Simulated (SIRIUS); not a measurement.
Crystal: AlRh.

```xyz
2
Lattice="2.9773 0.0000 0.0000 0.0000 2.9773 0.0000 0.0000 0.0000 2.9773" Properties=species:S:1:pos:R:3 pbc="T T T"
Rh    1.4887    1.4887    1.4887
Al    0.0000    0.0000    0.0000
```

The cell comes from a database or a generator and needn't be the stable form of this composition.

- Program: SIRIUS 7.10.0
- Task: single point
- Functional: PBEsol
- Potentials or basis: PseudoDojo 0.4.1 PBEsol standard (scalar relativistic)
- Cutoff: 1202 eV
- Density cutoff: 4809 eV
- k mesh: 9 × 9 × 9
- Occupations: fermi-dirac, width 0.05 eV
- Spin: no spin polarisation

On this cell: pressure -1.2 GPa; largest force zero by symmetry; band gap on the k mesh none (metal or under the smearing width).

The same run follows on a disturbed copy (atoms moved at random, drawn with an rms of 0.05 Å):

```
Rh Al
1.0
     2.97732    0.00000    0.00000
     0.00000    2.97732    0.00000
     0.00000    0.00000    2.97732
Rh Al
1 1
Direct
  0.52445 0.52278 0.51101
  0.99278 0.00639 0.00155
```

**Question.** What does the disturbed cell give?

**Answer.** The energy (extrapolated to zero smearing) moves by +19.8 meV/atom; pressure -0.3 GPa; largest force 0.730 eV/Å; band gap on the k mesh none (metal or under the smearing width).

Forces in eV/Å, atoms in the order of the input:
```
Rh  -0.623 -0.329 -0.191
Al   0.623  0.329  0.191
```

Stress tensor (GPa, compression positive):
```
-0.48  0.73  0.43
 0.73 -0.18  0.23
 0.43  0.23 -0.10
```

Of two timed runs behind this (PBEsol single point; inputs of 2 atoms), the shorter took 24 s of wall time and the longer 4.8 min, on one thread of Arm Neoverse V2. The hosts were shared, so the times are rough.
